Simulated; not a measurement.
Calculated ¹⁷O NMR of the central transition for Na2CaMgP2O8

Cell: an entry of the Crystallography Open Database (COD).

Space group P2_1/c (No. 14); a = 9.1200, b = 5.1980, c = 13.3700 Å, β = 90.78°.

| site | Wyckoff | site symmetry | x | y | z |
| --- | --- | --- | --- | --- | --- |
| Na1 | 4e | 1 | 0.5812 | 0.2786 | 0.3986 |
| Na5 | 4e | 1 | 0.0835 | 0.7774 | 0.4101 |
| Ca | 4e | 1 | 0.2373 | 0.3149 | 0.2494 |
| Mg | 4e | 1 | 0.2526 | 0.2542 | 0.5018 |
| P17 | 4e | 1 | 0.4137 | 0.7727 | 0.3695 |
| P21 | 4e | 1 | 0.9185 | 0.2707 | 0.3654 |
| O25 | 4e | 1 | 0.4024 | 0.6723 | 0.2633 |
| O29 | 4e | 1 | 0.9236 | 0.1951 | 0.2558 |
| O33 | 4e | 1 | 0.3348 | 0.0341 | 0.3811 |
| O37 | 4e | 1 | 0.8319 | 0.5215 | 0.3812 |
| O41 | 4e | 1 | 0.0758 | 0.3052 | 0.4068 |
| O45 | 4e | 1 | 0.5752 | 0.8028 | 0.4014 |
| O49 | 4e | 1 | 0.3410 | 0.5746 | 0.4386 |
| O53 | 4e | 1 | 0.8455 | 0.0505 | 0.4242 |

One atom of each set is listed.

Method: Kohn–Sham DFT, PBE, plane waves and PAW, scalar-relativistic, 420 eV cutoff, Γ-centred 3×5×2 k-points, Fermi–Dirac smearing 0.02 eV.

¹⁷O has I = 5/2 and Q = -25.58 mb (Pyykkö 2018); at 9.4 T its Larmor frequency is ν₀ = 54.3 MHz. Only the quadrupole interaction is simulated: positions count from each site's isotropic chemical shift, and J coupling is left out, as are shift anisotropy and dipolar coupling, which fast spinning averages.

Problem. What does the ¹⁷O spectrum (fast magic-angle spinning) show for each site?

Solution. 

| site | first shell | C_Q (MHz) | η | P_Q (MHz) | δ_QIS (ppm) | breadth (kHz) |
| --- | --- | --- | --- | --- | --- | --- |
| O25 | 1 P at 1.51 Å, 1 Na at 2.24 Å, 1 Ca at 2.40 Å; also 1 Na at 3.17 Å | -4.71 | 0.11 | 4.72 | -45.3 | 5.45 |
| O29 | 1 P at 1.52 Å, 1 Na at 2.26 Å, 1 Ca at 2.46 Å; also 1 Ca at 2.93 Å, 1 Na at 3.32 Å | -4.72 | 0.21 | 4.75 | -46.0 | 5.66 |
| O33 | 1 P at 1.55 Å, 1 Mg at 2.12 Å, angle 136°; also 1 Ca at 2.45 Å, 2 Na at 2.59–2.68 Å | -5.11 | 0.15 | 5.13 | -53.6 | 6.50 |
| O37 | 1 P at 1.54 Å, 1 Mg at 2.11 Å; also 1 Ca at 2.40 Å, 3 Na at 2.62–3.28 Å | -5.16 | 0.14 | 5.18 | -54.6 | 6.61 |
| O41 | 1 P at 1.54 Å, 1 Mg at 2.06 Å, angle 158°; also 3 Na at 2.46–2.90 Å, 1 Ca at 2.59 Å | -5.08 | 0.15 | 5.10 | -52.9 | 6.42 |
| O45 | 1 P at 1.54 Å, 1 Mg at 2.04 Å, angle 153°; also 3 Na at 2.47–3.08 Å, 1 Ca at 2.66 Å | -5.13 | 0.13 | 5.14 | -53.8 | 6.50 |
| O49 | 1 P at 1.54 Å, 1 Mg at 2.04 Å, angle 166°; also 3 Na at 2.40–2.74 Å, 1 Ca at 3.01 Å | -5.18 | 0.04 | 5.18 | -54.7 | 6.44 |
| O53 | 1 P at 1.54 Å, 1 Mg at 2.08 Å, angle 178°; also 3 Na at 2.47–2.70 Å, 1 Ca at 2.72 Å | -5.16 | 0.13 | 5.18 | -54.6 | 6.59 |

δ_QIS = −(ν_Q²/30ν₀²)[I(I+1) − 3/4](1 + η²/3) × 10⁶ ppm with ν_Q = 3|C_Q|/[2I(2I−1)]; it falls as 1/B₀² in ppm, and the breadth as 1/B₀ in kHz.

At O33, O37, O41 and O45 V_zz points along the shorter of its two bonds, to P (within 3°) in each case. At O25 and O29 V_zz points along its shortest bond, to P (within 5°) in each case. At O49 and O53 V_zz points along the line of its two bonds (within 4°) in each case.

The calculated pressure of 6 GPa (PBE) comes partly from the unrelaxed atoms: it is 3.2 GPa once they are relaxed in the same cell. The largest force is 1.0 eV/Å, so the atoms aren't at the calculated equilibrium and relaxing them would move these values.

Cost: of two timed runs behind this (inputs of 56 atoms), the shorter took 48 s of wall time and the longer 4.5 min, on 4 threads of AMD EPYC 7R43 (Zen 3). Launch command: `dft run input.yaml --threads 4 --pin off --max-ram 8192MiB --backend cpu --events-out ev --progress --plain --runs-dir out`. The hosts were shared, so the times are rough. The program was a development build.
